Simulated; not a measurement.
**From ZrC to HfC**

Computed with DFT PBE, scalar-relativistic, plane waves, PAW. All cells share a 420 eV cutoff and Γ-centred k meshes spaced at most about 0.3 Å⁻¹ (2π included). No spin polarisation.

Formation energies are uncorrected and refer to the elements' standard structures at the same level.

ZrC in the zinc blende type (F-43m (No. 216); invented) has a = 5.091 Å, 16.49 Å³/atom, shortest distance 2.20 Å (Zr–C), formation energy -0.240 eV/atom, a gap of 0.49 eV on its mesh:

```cif
data_structure
_symmetry_space_group_name_H-M 'F-43m'
_symmetry_Int_Tables_number 216
_cell_length_a 5.0910
_cell_length_b 5.0910
_cell_length_c 5.0910
_cell_angle_alpha 90.000
_cell_angle_beta 90.000
_cell_angle_gamma 90.000
_cell_volume 131.95
loop_
_atom_site_label
_atom_site_type_symbol
_atom_site_symmetry_multiplicity
_atom_site_Wyckoff_symbol
_atom_site_fract_x
_atom_site_fract_y
_atom_site_fract_z
_atom_site_occupancy
Zr1 Zr 4 b 0.50000 0.00000 0.00000 1
C1 C 4 c 0.25000 0.25000 0.25000 1
```

**Question.** The element Hf takes the place of Zr, and the cell is relaxed in the same type. What changes?

**Answer.** HfC (invented) has a = 5.045 Å, 16.05 Å³/atom, shortest distance 2.18 Å (Hf–C), formation energy -0.283 eV/atom, a gap of 0.29 eV on its mesh. The volume per atom changes by -2.7 % and the formation energy by -0.042 eV/atom (from unrounded values). The gap narrows by 0.20 eV. The covalent radius goes from 1.75 Å (Zr) to 1.75 Å (Hf), a change of +0.00 Å, and the nearest contact of that site goes from 2.20 Å (Zr–C) to 2.18 Å (Hf–C); the electronegativity goes from 1.33 to 1.30. The lowest form of ZrC computed here is another, rock salt type, Fm-3m (COD), 0.62 eV/atom lower. The lowest form of HfC computed here is another, rock salt type, Fm-3m (COD), 0.64 eV/atom lower.

Space group F-43m (No. 216). a = 5.045 Å, b = 5.045 Å, c = 5.045 Å, α = 90.00°, β = 90.00°, γ = 90.00°
```
atom  site  symmetry       x       y       z
  Hf    4c      -43m  0.2500  0.2500  0.2500
   C    4a      -43m  0.0000  0.0000  0.0000
```

These runs have no spin–orbit coupling, which can matter for Hf. Kohn–Sham gaps at this level usually fall short of measured ones. The reference form of C is held partly by dispersion forces, which this level lacks. Small gaps are read on the mesh alone, which can miss the band edge. A cell with a lower form of its own composition isn't stable at this level. Some types were kept out of the candidates beforehand, so the set may lack a known form.
